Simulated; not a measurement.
## MgS (Niningerite): the effect of functional

The system is MgS (Niningerite).

```
CELL_PARAMETERS angstrom
0.00000 2.60165 2.60165
2.60165 0.00000 2.60165
2.60165 2.60165 0.00000
ATOMIC_POSITIONS crystal
S 0.50000 0.50000 0.50000
Mg 0.00000 0.00000 0.00000
```

Alike in all runs:

```yaml
Program: an electronic-structure code
Task: band structure
Potentials_or_basis: all-electron LAPW, scalar-relativistic
Cutoff: 184 eV (chosen from the basis error)
Basis_error_allowed: 0.001 eV/atom
k_mesh: 9 × 9 × 9
Occupations: fermi-dirac, width 0.05 eV
Spin: no spin polarisation
```

```csv
functional,gap on the mesh (eV),pressure (GPa)
LDA,2.69,-3.3
PBEsol,2.83,-1.0
r2SCAN,?,?
```

Task: What does the run with functional r2SCAN give?

Result: gap on the mesh 3.59 eV; pressure 0.0 GPa.

Caveats: the mesh misses the band edges, which the band path finds closer together.

Runs at the PBE level aren't shown here.

Timing: 3 timed runs behind this (inputs of 2 atoms) took 4.2 to 5.3 s of wall time each, on one thread of AMD EPYC 7R43 (Zen 3). The hosts were shared with other jobs. The program was a development build.
